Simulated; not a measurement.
A run of the program is set up as follows.

File input.yaml:

```yaml
crystal:
  lattice:
    - [2.3059043427, 1.331314493, 1.6909537039]
    - [-2.3059043427, 1.331314493, 1.6909537039]
    - [0.0, -2.662628986, 1.6909537039]
  atoms:
    - { symbol: Te, position: [0.5, 0.5, 0.5] }
kpoints:
  mp_grid: { grid: [9, 9, 9] }
scf:
  occupations: { method: fermi_dirac, width: 0.05 }
hamiltonian:
  xc: pbesol
  pseudopotentials: { kind: all_electron, lapw: { basis_error: 0.001 } }
output:
  forces: true
  stress: true
relax:
  f_tol: 0.01
  max_steps: 60
  cell: { p_target: 10 }
```

Potentials or basis: all-electron LAPW, scalar-relativistic.

Run with:

```console
$ dft run input.yaml --threads 1 --pin off --max-ram 3072MiB --backend cpu --events-out ev --progress --plain --runs-dir out
```

**Question.** Estimate the space group after relaxing (to 0.05 Å).

**Answer.** R-3m (No. 166).

**Question.** Estimate the relaxed volume.

**Answer.** 25.43 Å³/atom.

**Question.** Predict the relaxed cell.

**Answer.** a = 3.028 Å, b = 3.028 Å, c = 3.028 Å, α = 102.55°, β = 102.55°, γ = 102.55°.

Final structure:
```
CELL_PARAMETERS angstrom
2.36262 1.36406 1.31495
-2.36262 1.36406 1.31495
0.00000 -2.72812 1.31495
ATOMIC_POSITIONS crystal
Te 0.50000 0.50000 0.50000
```

Caveat: the volume moved by over 15 %. Spin-orbit coupling is left out, which matters for the levels of Te.

Timing: the PBEsol cell relaxation behind this took 2.2 min of wall time on one thread of Intel Xeon at 2.5 GHz (Skylake/Cascade Lake), with a peak memory of 0.29 GiB. The host was shared, and the program was a development build.
